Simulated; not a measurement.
## Y2C: pressure against volume scale

Periodic Kohn-Sham DFT of a crystal at fixed atoms, scaled to volume_scale times the given cell; pressure positive in compression, energy less spherical unpolarised free atoms, largest_vzz the field gradient of largest size among the nuclei. The results are calculated, by an electronic-structure code.

The cell before it is scaled or strained (space group R-3m, No. 166):
```
Y2C
1.0
      1.8124     1.0464     5.9880
     -1.8124     1.0464     5.9880
      0.0000    -2.0928     5.9880
Y C
2 1
Direct
  0.25793 0.25793 0.25793
  0.74207 0.74207 0.74207
  0.00000 0.00000 0.00000
```

Settings of every row: method frozen-core PAW; functional PBEsol; relativity scalar; k mesh 11x11x11; filling fermi-dirac; smearing width 0.05 eV; wave cutoff 420 eV; paw set soft_2.

Atom start moment: 0 on all atoms.

Limits: PAW files made with PBE; no gap: field gradients move with the k mesh.

```
row  volume scale  V (Å³/atom)  pressure (GPa)  largest V_zz (1e21 V/m^2)
  1          0.96       21.804           0.519                     -1.749
  2          0.99       22.485          -2.075                      -1.54
  3             1       22.713               ?                          ?
  4          1.02       23.167          -4.329                     -1.351
  5          1.06       24.075          -6.879                     -1.128
```

Question: what pressure should row 3 give?

Worked fit of pressure. Take u = (V_r/V)^(2/3) − 1 with V_r = 22.826 Å³ an atom, which is twice the finite (Eulerian) strain; such expansions in the strain, on which the Birch-Murnaghan equation of state is built, carry the rest volume and the bulk modulus. The shown rows have u = 0.03101, 0.01009, -0.00984, -0.03489. Least squares give pressure = −3.2417 + 113.243 × u + 258.21 × u² GPa; a straight line predicts inner rows, each left out in turn, worse (root mean square 0.18 against 0.0046 GPa). The rows lie off it by 0.001, -0.002, 0.002, -0.001. The pressure vanishes at u = 0.0270, or V = 21.93 Å³ an atom, and there the bulk modulus at fixed shape and fractions is B = −V dP/dV = (2/3)(1 + u) dP/du = 87.1 GPa. Letting shape and atoms relax would as a rule lower it, by much in layered, chain or molecular crystals. The withheld row has u = 0.00331, so the fit gives −3.2417 + 113.243 × (0.00331) + 258.21 × (0.00331)² = -2.864 GPa.

The calculation gave -2.862 GPa. The fit lies 0.002 GPa (0.027 % of the column's range) below it; its largest miss of a shown row is 0.002 GPa.

The other values of row 3: largest V_zz -1.475 1e21 V/m^2.

Cost: 5 timed runs behind this (inputs of 3 atoms) needed 8.3 to 33 s of wall time each (median 9.7 s), on one thread of Arm Neoverse V2. Launch command: `dft run input.yaml --threads 1 --pin off --max-ram 4096MiB --backend cpu --events-out ev --progress --plain --runs-dir out`. The hosts were shared with other jobs. The program was a development build.
